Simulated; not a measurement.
Cell and atoms are relaxed with the symmetry kept. Start:

```
Ge F
1.0
    -2.76699    2.76699    2.76699
     2.76699   -2.76699    2.76699
     2.76699    2.76699   -2.76699
Ge F
1 4
Direct
  0.00000 0.00000 0.00000
  0.35732 0.35732 0.35732
  0.64268 0.00000 0.00000
  0.00000 0.00000 0.64268
  0.00000 0.64268 0.00000
```

These are results of DFT PBE+D3(BJ), scalar-relativistic, plane waves, PAW, not measurements.

Cutoff 420 eV; k points 6×6×6 on the computed 5-atom cell (Γ-centred); Gaussian smearing, width 0.02 eV; no spin polarisation.

Task: What does it relax to?

Result: The volume rises by 0.42 Å³/atom to 17.36 Å³/atom, and the energy falls by 0.3 meV/atom. Final structure:
```
Ge F
1.0
    -2.78950    2.78950    2.78950
     2.78950   -2.78950    2.78950
     2.78950    2.78950   -2.78950
Ge F
1 4
Direct
  0.00000 0.00000 0.00000
  0.35452 0.35452 0.35452
  0.64548 0.00000 0.00000
  0.00000 0.00000 0.64548
  0.00000 0.64548 0.00000
```

Time and hardware: the PBE+D3(BJ) cell relaxation behind this (5 atoms in its input) needed 23 s of wall time on one thread (processor not recorded). The program was a development build.
